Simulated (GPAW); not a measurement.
Runs of GPAW 26.7.0 on Os. Symmetry: P6_3/mmc, No. 194, hexagonal system. The conventional cell has a = 2.734 Å, b = 2.734 Å, c = 4.320 Å, α = 90.00°, β = 90.00°, γ = 120.00°. Os (site symmetry -6m2) is surrounded by 12 Os at 2.68 to 2.73 Å. 

```csv
task,level,potentials or basis,spin,cell,optimizer,fmax,max steps,band path,band points,gap on the mesh (eV),pressure (GPa),relaxed volume (Å³/atom)
relaxation of cell and atoms,RPBE+D3(BJ),"the program's PAW data sets (release 1.2.1) made for this functional, pw",off,relaxed,LBFGS,0.02 eV/Å,40,-,-,none,-0.1,(b)
band structure,TASK,"GPAW PAW data sets (gpaw-data 1.2.1), pw","SOC, no magnetisation",as given,-,-,-,"GMKGALHA,LM,KH",60,-,-0.8,-
band structure,AM05,"PAW data sets generated in the run's folder for this functional, pw","SOC, no magnetisation",as given,-,-,-,"GMKGALHA,LM,KH",80,-,(a),-
relaxation of cell and atoms,PBEsol+D3,"PAW data sets generated in the run's folder for this functional, pw",off,relaxed to 1 GPa,FIRE,0.02 eV/Å,40,-,-,none,0.9,-
relaxation of cell and atoms,mBEEF,"GPAW PAW data sets (gpaw-data 1.2.1), pw",off,relaxed,LBFGS,0.01 eV/Å,40,-,-,none,0.0,13.39
band structure,PBE,"GPAW PAW data sets (gpaw-data 1.2.1), other valence, pw",off,as given,-,-,-,"GMKGALHA,LM,KH",60,-,15.9,-
relaxation of cell and atoms,PW91+D4,"PAW data sets generated in the run's folder for this functional, pw",off,relaxed,BFGS,0.02 eV/Å,60,-,-,none,0.2,14.00
relaxation of cell and atoms,BP86+D4,"PAW data sets generated in the run's folder for this functional, pw",off,relaxed to -2 GPa,LBFGS,0.02 eV/Å,60,-,-,none,-2.0,-
relaxation of cell and atoms,OLYP+D3(BJ),"PAW data sets generated in the run's folder for this functional, pw",off,relaxed to -2 GPa,BFGS,0.01 eV/Å,100,-,-,none,-2.1,-
band structure,SOGGA,"PAW data sets generated in the run's folder for this functional, pw","SOC, no magnetisation",as given,-,-,-,"GMKGALHA,LM,KH",60,-,-6.2,-
```

Alike in all rows: k mesh 8 × 8 × 5; cutoff (eV) 600; smearing fermi-dirac 0.05 eV.

Problem. Estimate the missing entries.

Solution. (a) -8.6; (b) 12.91.

Caveats: the real-space grid changes only in steps as the cell moves (some runs); pairwise dispersion overbinds metals, which lowers pressure and volume (some runs); spin-orbit coupling was added after a scalar SCF, so levels and gaps hold it while energy, forces, pressure and moments don't (some runs); this program's spin-orbit splittings come out too wide for heavy elements (some runs); the PAW data sets were made with another functional, which shifts forces and pressure a little (some runs); so large a pressure means that the cell lies far from this level's equilibrium, or that cutoff or potentials fall short (some runs); spin-orbit coupling is left out, which moves the levels of the heavy elements (some runs).

A k mesh can miss the band edges, and rows without SOC leave out spin-orbit coupling on Os.

A gap of «none» marks a metal or a gap under the smearing width.

The runs don't all hold the same shells in valence.

Run times: 10 timed runs behind this (inputs of 2 atoms) needed 21 s to 5.8 min of wall time each (median 52 s), on one thread of Arm Neoverse V1 or Arm Neoverse V2. For example: PBE band structure, 21 s; SOGGA band structure, 31 s; AM05 band structure, 50 s; RPBE+D3(BJ) cell relaxation, 55 s; TASK band structure, 80 s; mBEEF cell relaxation, 5.8 min. This isn't a like-for-like benchmark. The hosts were shared, so the times are rough.
